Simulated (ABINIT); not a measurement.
Wanted: the native input for an ABINIT 10.8.3 (patched build) run.

| Item | Value |
| --- | --- |
| Task | equation of state |
| Functional | PBE |
| Dispersion | D3 |
| Potentials or basis | JTH PAW PBE v2.0 |
| Cutoff | 544 eV |
| k mesh | 8 × 8 × 8 |
| Occupations | fermi-dirac, width 0.05 eV |
| Spin | no spin polarisation |
| Fine-grid cutoff | 1088.46 eV |

The system is HgS.

```xyz
2
Lattice="0.0000 2.9259 2.9259 2.9259 0.0000 2.9259 2.9259 2.9259 0.0000" Properties=species:S:1:pos:R:3 pbc="T T T"
Hg    0.0000    0.0000    0.0000
S     4.3888    4.3888    4.3888
```

Measurements of this composition are mostly on another form, of space group No. 152.

One way to write it, as run:

run.abi

```
# Datasets: one volume each
ndtset 7
getwfk -1
scalecart1 3*0.9795861087
scalecart2 3*0.9864848297
scalecart3 3*0.9932883884
scalecart4 3*1.0000000000
scalecart5 3*1.0066227096
scalecart6 3*1.0131594038
scalecart7 3*1.0196128224

# Pseudopotentials
pp_dirpath "./"
pseudos "Hg.GGA_PBE-JTH.xml, S.GGA_PBE-JTH.xml"

# Structure
acell 3*1.0
rprim
     0.0000000000     5.5290551817     5.5290551817
     5.5290551817     0.0000000000     5.5290551817
     5.5290551817     5.5290551817     0.0000000000
ntypat 2
znucl 80 16
natom 2
typat 1 2
xred
     0.0000000000     0.0000000000     0.0000000000
     0.7500000000     0.7500000000     0.7500000000

# Plane-wave basis
ecut 20.0
pawecutdg 40.0
pawxcdev 0

# k points
kptopt 1
ngkpt 8 8 8
nshiftk 1
shiftk 0.0 0.0 0.0

# Exchange and correlation
ixc 11
vdw_xc 6

# Bands and occupations
nband 13
occopt 3
tsmear 0.05 eV

# SCF cycle
nstep 100
tolvrs 1.0e-9

# Output
iomode 3
prtwf 1
prtden 0
prteig 0
prtebands 0
enunit 1
```

Potentials or basis: JTH PAW PBE v2.0.

Command:

```console
$ abinit run.abi > log 2>&1
```

It gave:

- Equilibrium volume: 25.76 Å³/atom
- Bulk modulus: 58 GPa
- Pressure derivative of the bulk modulus: 5.3 (rough: it moves with the points fitted)

Caveat: pressures at fixed basis lie under the slope of the energies.

Run time: 2.9 min on 1 thread of Arm Neoverse V1 (shared host), peak memory 0.16 GiB.
